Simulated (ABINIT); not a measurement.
A run of ABINIT 10.8.3 (patched build):

The input run.abi:

```
# Pseudopotentials
pp_dirpath "./"
pseudos "Hg.GGA_PBE-JTH.xml, S.GGA_PBE-JTH.xml"

# Structure
acell 3*1.0 Angstrom
rprim
     0.0000000000     2.7907650000     2.7907650000
     2.7907650000     0.0000000000     2.7907650000
     2.7907650000     2.7907650000     0.0000000000
ntypat 2
znucl 80 16
natom 2
typat 1 2
xred
     0.0000000000     0.0000000000     0.0000000000
     0.5000000000     0.5000000000     0.5000000000

# Plane-wave basis
ecut 24.0
pawecutdg 46.0

# k points
kptopt 1
ngkpt 6 6 6
nshiftk 1
shiftk 0.0 0.0 0.0

# Exchange and correlation
ixc -497498
usekden 1
pawxcdev 0

# Bands and occupations
nband 13
occopt 3
tsmear 0.05 eV

# SCF cycle
nstep 100
tolvrs 1.0e-7

# Output
iomode 3
prtwf 0
prteig 0
prtebands 0
prtden 1
prtvha 1
prtvclmb 1
prtpot 1
```

Potentials or basis: JTH PAW PBE v2.0.

Command:

```bash
$ abinit run.abi > log 2>&1
```

Hardware: 1 thread of Arm Neoverse V1, on a shared host.

Task: How long does it take, and how much memory?

Result: Run time: 98 s on 1 thread of Arm Neoverse V1, on a shared host, peak memory 0.16 GiB. Counts: scf iterations 20, mpi ranks 1, k points 16, bands 13, plane waves 1657.
